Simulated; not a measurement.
Input, command and steps of a relaxation.

```yaml
crystal:
  lattice:
    - [5.0376935905, 0.0, 0.0]
    - [0.0, 3.12543778, 0.0]
    - [-0.0033559659, 0.0, 5.4111720837]
  atoms:
    - { symbol: Al, position: [0.50009873, 0.5, 0.16728039] }
    - { symbol: Al, position: [0.00076357, 0.5, 0.83496431] }
    - { symbol: Al, position: [0.00088655, 0.0, 0.3315828] }
    - { symbol: Ga, position: [0.49971489, 0.0, 0.66616374] }
    - { symbol: "N", position: [0.11013543, 0.0, 0.66629554] }
    - { symbol: "N", position: [0.12258652, 0.5, 0.16717386] }
    - { symbol: "N", position: [0.62590355, 0.5, 0.84127752] }
    - { symbol: "N", position: [0.62350976, 0.0, 0.32526284] }
basis:
  ecutwfc: 420
kpoints:
  mp_grid: { grid: [6, 8, 4] }
hamiltonian:
  xc: pbe
scf:
  occupations: { method: gaussian, width: 0.02 }
output:
  forces: true
  stress: true
  eigenvalues: true
  write_density: true
  write_potential: true
  elf: true
  volumetric_format: npy
relax:
  adjacent_minimum: "off"
  f_tol: 0.005
  max_steps: 80
  cell: { stress_tol: 0.05 }
```

```bash
dft run input.yaml --threads 2 --pin off --max-ram 5120MiB --backend cpu --events-out ev --progress --plain --runs-dir out
```

Method: DFT PBE, scalar-relativistic, plane waves, PAW.

Of 7 frames 6 are shown, positions in Å and forces in eV/Å; the SCF threshold varies from step to step. Steps run on the plane waves of an earlier cell, with a Pulay correction in the pressure. The basis is chosen afresh for the last frame, the zero of the energies, and at times for earlier ones too; energy and pressure step there, also at an unchanged geometry.

```xyz
8
Lattice="5.0377 0.0000 0.0000 0.0000 3.1254 0.0000 -0.0034 0.0000 5.4112" Properties=species:S:1:pos:R:3:forces:R:3 pbc="T T T" step=1 free_energy_over_end_meV_per_atom=4.20 pressure_GPa=5.01
Al    2.5188    1.5627    0.9052   -0.0019    0.0000    0.0110
Al    0.0010    1.5627    4.5181    0.0233    0.0000    0.0179
Al    0.0034    0.0000    1.7943    0.0185    0.0000   -0.0185
Ga    2.5152    0.0000    3.6047   -0.0219    0.0000   -0.0051
N     0.5526    0.0000    3.6054   -0.0089    0.0000   -0.0054
N     0.6170    1.5627    0.9046    0.0057    0.0000    0.0045
N     3.1503    1.5627    4.5523   -0.0135    0.0000   -0.0064
N     3.1400    0.0000    1.7601   -0.0013    0.0000    0.0020
8
Lattice="5.0620 0.0000 -0.0003 0.0000 3.1386 0.0000 -0.0037 0.0000 5.4338" Properties=species:S:1:pos:R:3:forces:R:3 pbc="T T T" step=2 free_energy_over_end_meV_per_atom=1.44 pressure_GPa=2.26
Al    2.5318    1.5693    0.9089   -0.0078    0.0000    0.0054
Al   -0.0001    1.5693    4.5377    0.0159    0.0000    0.0008
Al    0.0038    0.0000    1.8009    0.0086    0.0000   -0.0001
Ga    2.5256    0.0000    3.6197   -0.0091    0.0000   -0.0002
N     0.5534    0.0000    3.6205    0.0183    0.0000   -0.0032
N     0.6216    1.5693    0.9083   -0.0043    0.0000    0.0023
N     3.1652    1.5693    4.5715   -0.0152    0.0000   -0.0147
N     3.1562    0.0000    1.7670   -0.0067    0.0000    0.0096
8
Lattice="5.0809 0.0000 -0.0002 0.0000 3.1500 0.0000 -0.0036 0.0000 5.4536" Properties=species:S:1:pos:R:3:forces:R:3 pbc="T T T" step=3 free_energy_over_end_meV_per_atom=0.95 pressure_GPa=0.07
Al    2.5406    1.5750    0.9122    0.0012    0.0000    0.0043
Al    0.0003    1.5750    4.5539    0.0022    0.0000    0.0038
Al    0.0036    0.0000    1.8079    0.0014    0.0000   -0.0037
Ga    2.5353    0.0000    3.6332   -0.0014    0.0000   -0.0027
N     0.5569    0.0000    3.6336    0.0015    0.0000    0.0004
N     0.6234    1.5750    0.9117   -0.0002    0.0000   -0.0010
N     3.1770    1.5750    4.5879   -0.0046    0.0000   -0.0057
N     3.1675    0.0000    1.7736    0.0000    0.0000    0.0046
8
Lattice="5.0816 0.0000 -0.0002 0.0000 3.1504 0.0000 -0.0037 0.0000 5.4542" Properties=species:S:1:pos:R:3:forces:R:3 pbc="T T T" step=4 free_energy_over_end_meV_per_atom=0.96 pressure_GPa=0.00
Al    2.5411    1.5752    0.9124    0.0009    0.0000   -0.0003
Al    0.0002    1.5752    4.5545    0.0008    0.0000   -0.0001
Al    0.0037    0.0000    1.8079   -0.0001    0.0000    0.0004
Ga    2.5353    0.0000    3.6335   -0.0001    0.0000    0.0007
N     0.5569    0.0000    3.6340    0.0008    0.0000   -0.0002
N     0.6237    1.5752    0.9117   -0.0013    0.0000   -0.0001
N     3.1771    1.5752    4.5882   -0.0004    0.0000   -0.0007
N     3.1681    0.0000    1.7740   -0.0007    0.0000    0.0001
8
Lattice="5.0816 0.0000 -0.0002 0.0000 3.1504 0.0000 -0.0037 0.0000 5.4542" Properties=species:S:1:pos:R:3:forces:R:3 pbc="T T T" step=5 free_energy_over_end_meV_per_atom=0.00 pressure_GPa=0.14
Al    2.5411    1.5752    0.9124    0.0010    0.0000   -0.0002
Al    0.0002    1.5752    4.5545    0.0010    0.0000    0.0000
Al    0.0037    0.0000    1.8079    0.0001    0.0000    0.0005
Ga    2.5353    0.0000    3.6335   -0.0001    0.0000    0.0006
N     0.5569    0.0000    3.6340    0.0011    0.0000   -0.0003
N     0.6237    1.5752    0.9117   -0.0014    0.0000   -0.0002
N     3.1771    1.5752    4.5882   -0.0007    0.0000   -0.0009
N     3.1681    0.0000    1.7740   -0.0009    0.0000    0.0004
8
Lattice="5.0830 0.0000 -0.0002 0.0000 3.1511 0.0000 -0.0036 0.0000 5.4554" Properties=species:S:1:pos:R:3:forces:R:3 pbc="T T T" step=7 free_energy_over_end_meV_per_atom=0.00 pressure_GPa=0.00
Al    2.5418    1.5755    0.9126   -0.0002    0.0000    0.0004
Al    0.0003    1.5755    4.5554   -0.0005    0.0000    0.0004
Al    0.0036    0.0000    1.8084    0.0004    0.0000   -0.0005
Ga    2.5361    0.0000    3.6344   -0.0001    0.0000   -0.0005
N     0.5572    0.0000    3.6348   -0.0009    0.0000    0.0002
N     0.6237    1.5755    0.9119    0.0005    0.0000   -0.0003
N     3.1781    1.5755    4.5892    0.0002    0.0000    0.0008
N     3.1689    0.0000    1.7745    0.0006    0.0000   -0.0005
```

It took 3 min on 2 threads of Intel(R) Xeon(R) Processor @ 2.50GHz (Skylake/Cascade Lake) (shared host), peak memory 0.48 GiB.